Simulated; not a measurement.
Runs of the program on InGaP2. It takes space group R3m (No. 160, trigonal). Conventional cell: a = 4.055 Å, b = 4.055 Å, c = 19.903 Å, α = 90.00°, β = 90.00°, γ = 120.00°. In (site symmetry 3m) is surrounded by 4 P at 2.52 to 2.58 Å. Around Ga (site symmetry 3m) lie 4 P at 2.38 to 2.45 Å. P (site symmetry 3m) is surrounded by 3 Ga at 2.45 Å and 1 In at 2.58 Å. P (site symmetry 3m) is surrounded by 1 Ga at 2.38 Å and 3 In at 2.52 Å. The cell comes from a database or a generator and needn't be the stable form of this composition.

```tsv
task	level	cutoff (eV)	basis error allowed	gap on the mesh (eV)	pressure (GPa)	V0 of scaled cells (Å³/atom)	B0 (GPa)	largest force (eV/Å)
band structure	LDA	250	0.002 eV/atom	0.36	(a)	-	-	0.07
equation of state	PBEsol	-	0.002 eV/atom	-	-	22.73	(b)	-
band structure	PBEsol	249	0.002 eV/atom	0.48	-2.6	-	-	0.06
single point	PBEsol	273	0.001 eV/atom	0.48	-2.6	-	-	0.06
equation of state	PBEsol	-	0.001 eV/atom	-	-	22.73	75	-
```

Alike in all rows: potentials or basis all-electron LAPW, scalar-relativistic; no spin polarisation; cell as given; k mesh 8 × 8 × 8; smearing fermi-dirac 0.05 eV.

Q: Fill in the values left out.

A: (a) -4.4; (b) 74.

Caveats: spin-orbit coupling is left out, which moves the levels of the heavy elements (some runs); the cell was scaled at fixed shape and fractional positions, which overstates the stiffness of a crystal with free parameters, most of all of layers and chains (some runs).

A k mesh can miss the band edges, and the runs leave out spin-orbit coupling on Ga, In.

Not every run made on this cell is shown here.

Wall times with 4 atoms in the input: LDA band structure, 48 s; PBEsol single point, 48 s; PBEsol band structure, 49 s; PBEsol equation of state (2 runs), 5.4 to 6.5 min each. They ran on 2 threads of Arm Neoverse V2 or Intel Xeon at 2.7 GHz. This isn't a like-for-like benchmark. The hosts were shared with other jobs. The program was a development build.
